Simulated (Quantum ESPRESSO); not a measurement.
**CoCN: single point with PBEsol**

The system is CoCN.

```xyz
3
Lattice="1.4020 0.8094 3.6070 -1.4020 0.8094 3.6070 0.0000 -1.6189 3.6070" Properties=species:S:1:pos:R:3 pbc="T T T"
Co    0.0000    0.0000    0.0271
N     0.0000    0.0000    6.0797
C     0.0000    0.0000    4.8141
```

The cell comes from a database or a generator and needn't be the stable form of this composition.

| Item | Value |
| --- | --- |
| Program | Quantum ESPRESSO 7.5 |
| Task | single point |
| Functional | PBEsol |
| Potentials or basis | GBRV 1.5 PBEsol |
| Cutoff | 762 eV |
| Density cutoff | 6095 eV |
| k mesh | 11 × 11 × 11 |
| Occupations | fermi-dirac, width 0.05 eV |
| Spin | collinear spin, ferromagnetic start |
| Starting moments | [2.0, 0.0, 0.0] μB |

```yaml
Pressure: -9.9 GPa
Largest_force: 0.496 eV/Å
Band_gap_on_the_k_mesh: none (metal or under the smearing width)
Net_moment: 0.00 μB per cell
Absolute_moment: 0.00 μB per cell
Valence_electrons_inside_the_program's_atomic_spheres: Co 14.41; N 2.13; C 1.21
```

Forces in eV/Å, atoms in the order of the input:
```
Co  -0.066 -0.025 -0.016
N    0.452  0.172  0.109
C   -0.386 -0.146 -0.093
```

Stress tensor (GPa, compression positive):
```
 -8.70   0.76   0.48
  0.76 -10.41   0.18
  0.48   0.18 -10.58
```

Levels at points of the mesh, in eV from the Fermi level:
Spin up:
| k point | band 10 | band 11 | band 12 | band 13 | band 14 | band 15 | band 16 | band 17 |
| --- | --- | --- | --- | --- | --- | --- | --- | --- |
| (0.00, 0.00, 0.00) | -2.23 | -2.23 | -1.49 | -1.43 | -1.43 | 6.48 | 6.48 | 10.04 |
Spin down:
```tsv
k point	band 10	band 11	band 12	band 13	band 14	band 15	band 16	band 17
(0.00, 0.00, 0.00)	-2.23	-2.23	-1.49	-1.43	-1.43	6.48	6.48	10.03
```

Run time: 11 min on 2 MPI ranks on Arm Neoverse V2 (shared host), peak memory 0.78 GiB a rank.

Caveat: the starting moments collapsed, and a magnetic state may lie lower. With open d or f shells a metallic result of PBEsol can be an artefact of self-interaction; +U or a hybrid may open a gap.
